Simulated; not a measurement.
Input file:

```yaml
crystal:
  lattice:
    - [6.4340886046, -1.9102044679, 0.0101819133]
    - [6.4340886046, 1.9102044679, 0.0101819133]
    - [-0.0519054324, 0.0, 3.9579913988]
  atoms:
    - { symbol: Nb, position: [0.8533779805, 0.8533779805, 0.9376219941] }
    - { symbol: Nb, position: [0.1466220195, 0.1466220195, 0.0623780059] }
    - { symbol: O, position: [0.851142377, 0.851142377, 0.4867474186] }
    - { symbol: O, position: [0.148857623, 0.148857623, 0.5132525814] }
    - { symbol: O, position: [0.0, 0.0, 0.0] }
    - { symbol: O, position: [0.6848451587, 0.6848451587, 0.0037574698] }
    - { symbol: O, position: [0.3151548413, 0.3151548413, 0.9962425302] }
basis:
  ecutwfc: 420
kpoints:
  mp_grid: { grid: [8, 8, 8] }
  band_path:
    path:
      - [[0.0, 0.0, 0.0], [-0.27203851, 0.27203851, 0.0]]
      - [[-0.72796149, -0.27203851, 0.0], [-0.5, -0.5, 0.0], [0.0, 0.0, 0.0], [-0.5, -0.5, 0.5], [-0.7287876, -0.2712124, 0.5]]
      - [[-0.2712124, 0.2712124, 0.5], [0.0, 0.0, 0.5], [0.0, 0.0, 0.0]]
      - [[-0.5, 0.0, 0.5], [0.0, 0.0, 0.0], [-0.5, 0.0, 0.0]]
    npoints: 14
hamiltonian:
  xc: pbesol
scf:
  occupations: { method: gaussian, width: 0.02 }
  n_extra_bands: 17
output:
  forces: true
  stress: true
  eigenvalues: true
  populations: true
  dos: { projected: true, de: 0.02, nscf_kmesh: { grid: [12, 12, 12] } }
  bader: true
  write_density: true
  write_potential: true
  elf: true
  volumetric_format: npy
```

Launched with
```bash
dft run input.yaml --threads 2 --pin off --max-ram 5120MiB --backend cpu --events-out ev --progress --plain --runs-dir out
```

Computed with an electronic-structure code, DFT PBEsol, scalar-relativistic, plane waves, PAW.

From the run's log, abridged (iterations and final results):

```
SCF iter   1: F=—  HF=-11801.274001 eV  |F-HF|=—  |Δ(HF+E_count)|=         —  Δρ=1.80e-2  dr2=2.75e-1  ethr=1.77e-3  ⟨swp⟩=6.0  Hψ=28575  notcnv=0  defer=795
SCF iter   2: F=—  HF=-11801.229351 eV  |F-HF|=—  |Δ(HF+E_count)|=   4.47e-2  Δρ=8.14e-3  dr2=6.20e-2  ethr=4.91e-4  ⟨swp⟩=2.4  Hψ=10939  notcnv=0  defer=1525
SCF iter   3: F=—  HF=-11801.217479 eV  |F-HF|=—  |Δ(HF+E_count)|=   1.19e-2  Δρ=1.82e-3  dr2=2.35e-3  ethr=1.11e-4  ⟨swp⟩=2.0  Hψ=8694  notcnv=0  defer=1525
SCF iter   4: F=—  HF=-11801.217697 eV  |F-HF|=—  |Δ(HF+E_count)|=   2.19e-4  Δρ=8.97e-4  dr2=6.58e-4  ethr=4.20e-6  ⟨swp⟩=2.0  Hψ=10128  notcnv=0  defer=1525
SCF iter   5: F=—  HF=-11801.217644 eV  |F-HF|=—  |Δ(HF+E_count)|=   5.36e-5  Δρ=2.49e-4  dr2=4.12e-5  ethr=1.17e-6  ⟨swp⟩=2.0  Hψ=7939  notcnv=0  defer=1525
SCF iter   6: F=—  HF=-11801.217452 eV  |F-HF|=—  |Δ(HF+E_count)|=   1.92e-4  Δρ=8.09e-5  dr2=7.63e-6  ethr=7.36e-8  ⟨swp⟩=2.4  Hψ=8566  notcnv=0  defer=1525
SCF iter   7: F=—  HF=-11801.217452 eV  |F-HF|=—  |Δ(HF+E_count)|=   8.63e-8  Δρ=3.84e-5  dr2=1.70e-6  ethr=1.36e-8  ⟨swp⟩=2.0  Hψ=7748  notcnv=0  defer=1525
SCF iter   8: F=—  HF=-11801.217452 eV  |F-HF|=—  |Δ(HF+E_count)|=   2.27e-7  Δρ=1.54e-5  dr2=2.66e-7  ethr=3.04e-9  ⟨swp⟩=2.0  Hψ=7705  notcnv=0  defer=1525
SCF iter   9: F=-11801.217452 eV  HF=-11801.217452 eV  |F-HF|=2.06e-8  |Δ(HF+E_count)|=   2.13e-7  Δρ=3.86e-6  dr2=1.88e-8  ethr=1.79e-10  ⟨swp⟩=15.6  Hψ=47323  notcnv=0
SCF 1 converged in 9 iterations: F = -11801.217452 eV  dr2 = 1.88e-8
SCF converged after 9 iterations
Free energy (F): -11801.217452 eV
Harris-Foulkes:  -11801.217452 eV  (|F-HF|=2.06e-8)
Internal energy: -11801.217452 eV  (E = F + TS)
E sigma→0 (E₀):  -11801.217452 eV
Fermi energy:    7.448530 eV
--- Per-component energies (eV) ---
  E_band       = -480.625768
  E_kinetic    = 1659.779569
  E_local      = -4715.375262  (includes V_loc(G=0)·N_el)
  E_nonlocal   = 474.361181
  E_hartree    = 1691.114462
  E_xc         = -711.121479
  E_vxc        = -889.361887  (∫ρ·V_xc dr)
  E_paw        = -6794.096020  (= ΣΔE_a)
  E_vpaw       = -392.272136  (= ΣTr[D̂ρ^β])
  E_aug_tail   = 0.012204  (compensation charges beyond the density's cutoff)
  E_ewald      = -3406.445965
  E_core_change = 0.553857  (= ΣΔE_core)
  E_smearing   =  0.000000  (= −TS)
--- Forces (eV/Å), atoms counted from 1 ---
  atom   1  Nb     0.00066153     0.00000000    -0.00043736
  atom   2  Nb    -0.00066153     0.00000000     0.00043736
  atom   3  O     -0.00018923     0.00000000     0.00077291
  atom   4  O      0.00018923     0.00000000    -0.00077291
  atom   5  O      0.00000000     0.00000000     0.00000000
  atom   6  O     -0.00013057     0.00000000     0.00016347
  atom   7  O      0.00013057     0.00000000    -0.00016347
--- Stress (GPa, compression-positive) ---
       -0.003406       0.000000       0.001349
        0.000000      -0.000643       0.000000
        0.001349       0.000000      -0.018615
  P = ⅓ Tr σ = -0.0076 GPa (-0.076 kbar)
--- Band table (eV; the first three rows and the last of 150) ---
  k-point 0: bands = ["-48.2406", "-48.2151", "-24.7047", "-24.4802", "-24.4624", "-24.4388", "-24.3588", "-24.3468", "-11.4190", "-10.8274", "-10.1011", "-10.0121", "-10.0090", "1.6713", "1.7597", "1.9205", "3.4125", "3.4937", "4.0190", "4.2763", "4.4181", "4.6094", "4.8693", "4.9192", "5.1853", "5.3632", "5.4194", "5.6739", "8.7973", "9.0753", "9.4038", "10.7155", "10.8730", "11.6254", "11.8348", "12.9458", "12.9746", "13.5812", "13.8631", "16.8741", "17.3361", "19.6139", "21.3102", "21.6658", "21.8201"]
  k-point 1: bands = ["-48.2403", "-48.2148", "-24.7037", "-24.5012", "-24.4827", "-24.4379", "-24.3581", "-24.3469", "-11.4016", "-10.8221", "-10.0290", "-9.9388", "-9.8560", "1.6644", "1.7529", "1.8920", "2.9989", "3.4923", "3.6953", "4.2039", "4.3316", "4.5306", "4.7452", "4.9646", "5.0174", "5.0689", "5.2577", "5.4715", "9.0688", "9.3955", "9.7205", "10.8445", "10.9457", "11.6333", "12.0682", "13.0969", "13.5412", "13.6416", "14.3705", "16.9789", "17.4161", "19.1117", "21.3871", "21.5034", "22.2005"]
  k-point 2: bands = ["-48.2394", "-48.2141", "-24.7016", "-24.5518", "-24.5312", "-24.4360", "-24.3564", "-24.3464", "-11.3677", "-10.8117", "-10.0144", "-9.5752", "-9.4537", "1.6089", "1.7344", "1.7852", "2.4296", "2.7919", "3.2557", "3.4722", "3.9217", "4.2582", "4.4902", "4.6338", "4.7690", "5.0727", "5.1283", "5.7467", "9.5844", "10.1237", "10.4352", "11.2002", "11.2479", "11.6662", "12.5919", "13.2260", "13.5801", "14.7982", "15.5710", "17.1210", "17.7017", "18.4062", "21.1346", "21.7496", "21.8858"]
  k-point 149: bands = ["-48.2360", "-48.2152", "-24.6291", "-24.6231", "-24.5540", "-24.4648", "-24.4377", "-24.3493", "-11.1842", "-10.8373", "-10.1053", "-8.9418", "-8.8191", "0.8014", "1.1749", "1.3028", "1.5489", "2.4135", "2.6408", "3.3087", "3.7876", "3.8526", "3.9643", "4.6831", "4.7945", "4.8191", "5.2671", "6.2255", "9.7708", "11.0570", "11.2289", "11.5650", "11.8280", "12.1082", "12.1654", "14.1064", "15.0765", "15.4485", "16.4294", "16.5076", "17.5115", "19.4984", "20.7768", "20.8005", "20.9415"]
--- Löwdin populations: 7 sites ---
  site symbol q [e]
     0     Nb     11.4619
     1     Nb     11.4619
     2      O      6.5148
     3      O      6.5148
     4      O      6.5288
     5      O      6.6093
     6      O      6.6093
  spilling = 0.005339 (of n_electrons = 56.000000)
--- Bader charges: 7 sites ---
  site symbol charge [e]  shift [e]
     0     Nb      2.7453     0.0062
     1     Nb      2.7453     0.0062
     2      O     -1.0297     0.0038
     3      O     -1.0297     0.0038
     4      O     -1.0888     0.0029
     5      O     -1.1713     0.0010
     6      O     -1.1713     0.0010
  estimated error of the sums over rays = 2.8e-4 e
```

The calculation finished and met its thresholds.

It took 44 s on 2 threads of AMD EPYC 9R45 96-Core Processor (Zen 5), on a shared host, peak memory 1.3 GiB.